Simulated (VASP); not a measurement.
# Electric field gradients in VASP: time against k mesh

VASP 6.6.1. In each row only this setting changes. Both runs of a row used the same kind of processor and as many cores (2 or 4) on a shared host; rows can differ in both.

| Material | Functional | Atoms | k mesh, loosest | Irreducible k points | Time (s) | k mesh, tightest | Irreducible k points | Time (s) | Ratio |
|---|---|---|---|---|---|---|---|---|---|
| ZnSe (P4/nmm) | PBE | 4 | 4 × 4 × 3 | 12 | 4.1 | 13 × 13 × 9 | 140 | 20 | 4.9 |
| TiO₂ (P4_2/mnm) | PBE | 6 | 2 × 2 × 3 | 6 | 6.6 | 6 × 6 × 9 | 50 | 21 | 3.2 |
| Zr (P6_3/mmc) | LDA | 2 | 9 × 9 × 5 | 36 | 3.3 | 27 × 27 × 15 | 600 | ? | ? |
| MnO₂ (P-3m1) | PBE | 3 | 3 × 3 × 2 | 6 | 7.4 | 15 × 15 × 9 | 211 | 51 | 6.9 |
| Hf (P6_3/mmc) | PBEsol | 2 | 3 × 3 × 2 | 6 | 8.9 | 19 × 19 × 11 | 240 | 52 | 5.8 |
| TaS₂ (P-3m1) | PBE | 3 | 3 × 3 × 2 | 6 | 7.0 | 16 × 16 × 8 | 213 | 56 | 8.0 |
| Lu (P6_3/mmc) | PBE | 2 | 3 × 3 × 2 | 6 | 4.9 | 25 × 25 × 14 | 520 | 87 | 17.8 |
| Ti₃Al (P6_3/mmc) | LDA | 8 | 5 × 5 × 6 | 20 | 16 | 15 × 15 × 16 | 243 | 164 | 10.2 |
| GaAgS₂ (I-42d) | PBE | 8 | 2 × 2 × 2 | 4 | 31 | 10 × 10 × 10 | 102 | 277 | 9.1 |

About how long would the open run take?

It took 39 s, 11.9 times the time of the loosest run.

The tightest run takes 3.2 to 17.8 times as long as the loosest, 8.0 times in the median. These times include fixed costs, such as the start and steps that the setting doesn't touch.

Hardware used for the timed run behind this: 2 MPI ranks of Intel Xeon 6975P-C (Granite Rapids). The machine was shared with other jobs.
